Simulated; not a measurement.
HfS: a sublattice moved along a line

These are results of DFT PBE, scalar-relativistic, plane waves, PAW, not measurements. The runs took a 250 eV cutoff, a Γ-centred 18×18×14 mesh and Gaussian smearing (0.15 eV). Spin–orbit coupling is left out, which can shift energies with elements as heavy as these. The cutoff lies under the one recommended for these potentials. No spin polarisation. Energies are free energies at this smearing, counted from the undisturbed cell; pressure is positive in compression.

Zero of the scan (as given, not relaxed at this level; it stands at 2.3 GPa, and it needn't be the usual structure):

```xyz
2
Lattice="3.3852 0.0000 0.0000 -1.6926 2.9317 0.0000 0.0000 0.0000 3.4292" Properties=species:S:1:pos:R:3 pbc="T T T"
Hf    3.3852    0.0000    0.0000
S     1.6926    0.9772    1.7146
```

Every Hf atom is moved by x along the Cartesian unit vector (0.000, -0.752, -0.659); the cell and all other atoms stay fixed. The cell is metallic on the mesh throughout.

| x (Å) | ΔE (meV/cell) |
| --- | --- |
| -0.1000 | 48.0 |
| -0.0750 | 27.0 |
| -0.0500 | 12.0 |
| -0.0250 | 3.0 |
| 0.0000 | 0.0 |
| 0.0250 | 3.0 |
| 0.0500 | 12.3 |
| 0.0750 | 27.8 |
| 0.0875 | 38.1 |
| 0.1000 | 50.0 |

Cost: 10 runs of about 12 core-minutes in all, on AMD EPYC (Zen 3) (shared hosts).